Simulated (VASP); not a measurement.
The system is AlAs.

```
As Al
1.0
     3.78490    0.00000    0.00000
    -1.89245    3.27782    0.00000
     0.00000    0.00000    5.99550
As Al
2 2
Direct
  0.33333 0.66667 0.25000
  0.66667 0.33333 0.75000
  0.00000 0.00000 0.00000
  0.00000 0.00000 0.50000
```

Measurements of this composition are mostly on another form, of space group No. 216.

- Program: VASP 6.6.1
- Task: single point
- Functional: PBE
- Potentials or basis: VASP PAW PBE potentials, release 64 (As, Al)
- Cutoff: 520 eV
- k mesh: 8 × 8 × 5
- Occupations: fermi-dirac, width 0.05 eV
- Spin: no spin polarisation

On this cell: pressure 0.0 GPa; largest force under 0.003 eV/Å; band gap on the k mesh none (metal or under the smearing width).

The same run follows on a disturbed copy (atoms moved at random, drawn with an rms of 0.05 Å):

```
CELL_PARAMETERS angstrom
3.78490 0.00000 0.00000
-1.89245 3.27782 0.00000
0.00000 0.00000 5.99550
ATOMIC_POSITIONS crystal
As 0.34575 0.68262 0.26037
As 0.66772 0.33561 0.74886
Al 0.01587 0.00131 0.99171
Al 0.01646 0.01044 0.50130
```

**Question.** What does the disturbed cell give?

**Answer.** The energy (extrapolated to zero smearing) moves by +9.4 meV/atom; pressure 0.3 GPa; largest force 0.502 eV/Å; band gap on the k mesh none (metal or under the smearing width).

Forces on the atoms (eV/Å):
```
As   0.111 -0.156 -0.362
As   0.270  0.112  0.207
Al  -0.197  0.036  0.461
Al  -0.184  0.008 -0.306
```

Stress tensor (GPa, compression positive):
```
 0.28  0.16 -0.14
 0.16 -0.12  0.10
-0.14  0.10  0.73
```

Timing: of two timed runs behind this (PBE single point; inputs of 4 atoms), the shorter took 27 s of wall time and the longer 2.3 min, on one MPI rank of Intel Xeon Platinum 8259CL (Skylake/Cascade Lake). Launch command: `mpirun -np 1 vasp_std > vasp.out`. The hosts were shared with other jobs, which can slow a run.
